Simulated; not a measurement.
# Bi2Pd (Urvantsevite): the effect of functional

The system is Bi2Pd (Urvantsevite).

```
Bi Pd
1.0
    -1.68100    1.68100    6.49150
     1.68100   -1.68100    6.49150
     1.68100    1.68100   -6.49150
Bi Pd
2 1
Direct
  0.63700 0.63700 0.00000
  0.36300 0.36300 0.00000
  0.00000 0.00000 0.00000
```

Alike in all runs:

- Program: an electronic-structure code
- Task: band structure
- Potentials or basis: all-electron LAPW, scalar-relativistic
- Cutoff: 211 eV (chosen from the basis error)
- Basis error allowed: 0.002 eV/atom
- k mesh: 11 × 11 × 11
- Occupations: fermi-dirac, width 0.05 eV
- Spin: no spin polarisation

One run gave: pressure 1.3 GPa; largest force 0.13 eV/Å. Which functional did it use?
A. PBEsol
B. LDA
C. r2SCAN

C.

```tsv
functional	pressure (GPa)	largest force (eV/Å)
PBEsol	-1.3	0.12
LDA	-3.6	0.28
r2SCAN	1.3	0.13
```

Wall time of the runs with 3 atoms in the input: LDA band structure, 62 s; PBEsol band structure, 68 s; r2SCAN band structure, 74 s. They ran on 2 threads of Arm Neoverse V1. This isn't a like-for-like benchmark. The hosts were shared, and the program was a development build.
